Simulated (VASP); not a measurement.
Crystal: BaSn5.

```
Ba Sn
1.0
     5.38735    0.00000    0.00000
    -2.69367    4.66558    0.00000
     0.00000    0.00000    7.31306
Ba Sn
1 5
Cartesian
  0.0000 0.0000 3.6565
  2.6937 1.5552 5.8212
  0.0000 0.0000 0.0000
  2.6937 1.5552 1.4919
  0.0000 3.1104 1.4919
  0.0000 3.1104 5.8212
```

The cell is a database's computed one.

```yaml
Program: VASP 6.6.1
Task: relaxation of cell and atoms
Functional: PBEsol
Potentials_or_basis: VASP PAW PBE potentials, release 64 (Ba_sv, Sn_d)
Cutoff: 600 eV
k_mesh: 9 × 9 × 6
Occupations: gaussian, width 0.1 eV
Spin: no spin polarisation
```

At the start: pressure -1.7 GPa; volume 30.64 Å³/atom.

Where does the relaxation end?

Over 8 steps the energy falls by 8.7 meV/atom and the volume is 29.22 Å³/atom (-4.6 %); space group P6/mmm (No. 191, to 0.05 Å).

Step by step:
| step | energy change (eV) | largest force (eV/Å) | pressure (GPa) | volume (Å³) |
| --- | --- | --- | --- | --- |
| 1 | 0.0000 | 0.0367 | -1.68 | 183.81 |
| 2 | -0.0379 | 0.1728 | 0.44 | 175.41 |
| 3 | -0.0398 | 0.1325 | 0.03 | 176.86 |
| 4 | -0.0439 | 0.1167 | 0.02 | 176.59 |
| 5 | -0.0502 | 0.0756 | -0.01 | 175.82 |
| 6 | -0.0506 | 0.0632 | -0.02 | 175.58 |
| 7 | -0.0517 | 0.0280 | -0.02 | 175.19 |
| 8 | -0.0519 | 0.0008 | -0.02 | 175.31 |

Final structure:
```cif
data_structure
_symmetry_space_group_name_H-M 'P 1'
_symmetry_Int_Tables_number 1
_cell_length_a 5.3454
_cell_length_b 5.3454
_cell_length_c 7.0845
_cell_angle_alpha 90.000
_cell_angle_beta 90.000
_cell_angle_gamma 120.000
_cell_volume 175.31
loop_
_atom_site_label
_atom_site_type_symbol
_atom_site_fract_x
_atom_site_fract_y
_atom_site_fract_z
_atom_site_occupancy
Ba1 Ba 0.00000 0.00000 0.50000 1
Sn1 Sn 0.66667 0.33333 0.79123 1
Sn2 Sn 0.00000 0.00000 0.00000 1
Sn3 Sn 0.66667 0.33333 0.20877 1
Sn4 Sn 0.33333 0.66667 0.20877 1
Sn5 Sn 0.33333 0.66667 0.79123 1
```

Caveat: the PAW data sets were made with another functional, which shifts forces and pressure a little.

Timing: the PBEsol cell relaxation behind this (6 atoms in its input) took 39 min of wall time on one MPI rank of Intel Xeon Platinum 8375C (Ice Lake). Launch command: `mpirun -np 1 vasp_std > vasp.out`. The host was shared with other jobs.
